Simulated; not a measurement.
Theory: DFT PBE, scalar-relativistic, plane waves, PAW. Cutoff 420 eV, Γ-centred meshes of about 0.25 Å⁻¹ or finer for metals and 0.3 Å⁻¹ for insulators (2π included), Gaussian smearing. No spin polarisation. Cell and atoms relax within the symmetry of the start, first on a coarse mesh.

One candidate of a structure search for CaHCl was built on the sites of a database cell of PrMgSn (I4/mmm), with a guessed size:

```cif
data_structure
_symmetry_space_group_name_H-M 'P 1'
_symmetry_Int_Tables_number 1
_cell_length_a 8.1585
_cell_length_b 8.1585
_cell_length_c 8.1585
_cell_angle_alpha 150.020
_cell_angle_beta 150.020
_cell_angle_gamma 42.912
_cell_volume 135.25
loop_
_atom_site_label
_atom_site_type_symbol
_atom_site_fract_x
_atom_site_fract_y
_atom_site_fract_z
_atom_site_occupancy
Ca1 Ca 0.66486 0.66486 0.00000 1
Ca2 Ca 0.33514 0.33514 0.00000 1
H1 H 0.00000 0.50000 0.50000 1
H2 H 0.50000 0.00000 0.50000 1
Cl1 Cl 0.86790 0.86790 0.00000 1
Cl2 Cl 0.13210 0.13210 0.00000 1
```

Problem. What does it relax into?

Solution. It goes from I4/mmm at 22.5 Å³/atom to I4/mmm at 19.2 Å³/atom. Conventional cell: a = 3.645 Å, c = 17.361 Å. Around Ca lie 4 H at 2.38 Å and 4 Cl at 2.84 Å; around H lie 4 Ca at 2.38 Å and 4 H at 2.58 Å; Cl is surrounded by 4 Ca at 2.84 Å.

```xyz
6
Lattice="-1.8227 1.8227 8.6807 1.8227 -1.8227 8.6807 1.8227 1.8227 -8.6807" Properties=species:S:1:pos:R:3 pbc="T T T"
Ca    0.0000    0.0000   10.2162
Ca    0.0000    0.0000    7.1452
H     1.8227    0.0000    0.0000
H     0.0000    1.8227    0.0000
Cl    0.0000    0.0000   14.6231
Cl    0.0000    0.0000    2.7382
```

Problem. Compare it with the best structure found for CaHCl at this level.

Solution. It lies 111 meV/atom above the lowest cell, into which a cell as deposited in COD also relaxes. Space group P4/nmm (No. 129), tetragonal, a = 3.754 Å, c = 7.583 Å. Ca has 4 H at 2.30 Å and 4 Cl at 2.89 Å; H is surrounded by 4 Ca at 2.30 Å, 4 H at 2.65 Å and 4 Cl at 3.12 Å; around Cl lie 4 Ca at 2.89 Å and 4 H at 3.12 Å. Counting Cl or H atoms around Ca (for each partner element, those within 1.25 times its shortest distance or 1.15 times the sum of covalent radii, where it is the nearest in units of that sum or under 1.3), the guess's end and the lowest cell both have Ca 8. The lowest cell has 17.8 Å³/atom and a gap of 3.90 eV on its mesh, against a gap of 2.76 eV for the guess's end.

No dispersion correction is applied, so the spacing and binding between layers, chains or molecules are poorly described (I4/mmm, P4/nmm), and this can change margins and order among such cells. Kohn–Sham gaps at this level usually fall short of measured ones. With hydrogen, zero-point motion can shift such differences by 10 meV/atom or more. The guess's end is held by its symmetry and can be a saddle point. Forms with larger cells weren't tried and may lie lower. Some candidate types were left out of the draw beforehand, so a known form may be missing.

Run times: 5 of the runs behind this (PBE cell relaxation; inputs of 6 atoms) took 37 to 80 s of wall time each (median 42 s), on one thread of Arm Neoverse V2. Launch command: `dft run input.yaml --threads 1 --pin off --max-ram 2560MiB --backend cpu --events-out ev --progress --plain --runs-dir out`. The hosts were shared, and the program was a development build.
